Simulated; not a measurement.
# Li$_{3}$Hg (Fm-3m): electronic heat capacity and spin susceptibility from the density of states

Computed with DFT PBE, scalar-relativistic, plane waves, PAW.

Cutoff 420 eV; k points 12×12×12 on the computed 4-atom cell (Γ-centred); Gaussian smearing, width 0.10 eV; no spin polarisation.

Relaxed cell: Fm-3m, a = 6.543 Å, b = 6.543 Å, c = 6.543 Å, α = 90.00°, β = 90.00°, γ = 90.00°, 4 atoms in the primitive cell. Whether it is the stable form of this composition wasn't checked.

The density of states at the Fermi level is 1.693 states/eV in the cell of 4 atoms (1 formula unit; both spins, tetrahedra on a 18×18×18 mesh).

What Sommerfeld coefficient and Pauli susceptibility does this give?

Per formula unit N(E_F) = 1.693 states/eV. γ = (π²/3) k_B² N(E_F) N_A = 2.357 mJ/(mol K²) per state/eV, so γ = 4.0 mJ/(mol K²), a mole of formula units. χ_P = μ_B² N(E_F) N_A = 3.23×10⁻⁵ emu/mol per state/eV gives 5.5×10⁻⁵ emu/mol. This is the bare band result: a measured γ of the same phase is as a rule larger by a factor 1 + λ from phonons and spin fluctuations, the spin part of χ is larger by the Stoner factor, and a measured χ also holds orbital and core terms. N(E_F) at one energy is sensitive to the mesh where the density of states has sharp peaks.

Spin-orbit coupling is left out, which matters for the bands of heavy elements.

Cost: 1 run of about 0.71 core-minutes, on Arm Neoverse V1 (shared hosts).